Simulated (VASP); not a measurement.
Crystal: CaH2O2 (Portlandite).

```
CELL_PARAMETERS angstrom
3.58900 0.00000 0.00000
-1.79450 3.10817 0.00000
0.00000 0.00000 4.91100
ATOMIC_POSITIONS crystal
Ca 0.00000 0.00000 0.00000
O 0.66667 0.33333 0.23410
O 0.33333 0.66667 0.76590
H 0.66667 0.33333 0.42850
H 0.33333 0.66667 0.57150
```

```yaml
Program: VASP 6.6.1
Task: single point
Functional: PBE
Potentials_or_basis: VASP PAW PBE potentials, release 64 (Ca_sv, O, H)
Cutoff: 520 eV
k_mesh: 9 × 9 × 6
Occupations: fermi-dirac, width 0.05 eV
Spin: no spin polarisation
```

On this cell: pressure 3.1 GPa; largest force 0.948 eV/Å; band gap on the k mesh 4.25 eV, direct.

The same run follows on a disturbed copy (atoms moved at random, drawn with an rms of 0.05 Å):

```
CELL_PARAMETERS angstrom
3.58900 0.00000 0.00000
-1.79450 3.10817 0.00000
0.00000 0.00000 4.91100
ATOMIC_POSITIONS crystal
Ca 0.99240 0.98118 0.98743
O 0.66181 0.31812 0.23757
O 0.33240 0.65533 0.76991
H 0.65755 0.32663 0.42229
H 0.32576 0.66268 0.56793
```

Problem. What changes?

Solution. The energy moves by +26.6 meV/atom; pressure 4.2 GPa; largest force 4.108 eV/Å; band gap on the k mesh 4.21 eV, direct.

Forces in eV/Å, atoms in the order of the input:
```
Ca   0.025  0.120  0.553
O    0.130 -0.129 -4.104
O   -0.081 -0.055 -1.158
H   -0.123  0.103  3.929
H    0.049 -0.039  0.781
```

Stress tensor (GPa, compression positive):
```
 1.99  0.08 -0.35
 0.08  1.62  0.60
-0.35  0.60  9.06
```

Caveats: an odd mesh through Γ misses points on the zone boundary, where band edges often lie.

Time and hardware: of two timed runs behind this (PBE single point; inputs of 5 atoms), the shorter took 45 s of wall time and the longer 3.1 min, on one MPI rank of AMD EPYC 9R45 (Zen 5). Launch command: `mpirun -np 1 vasp_std > vasp.out`. The hosts were shared with other jobs.
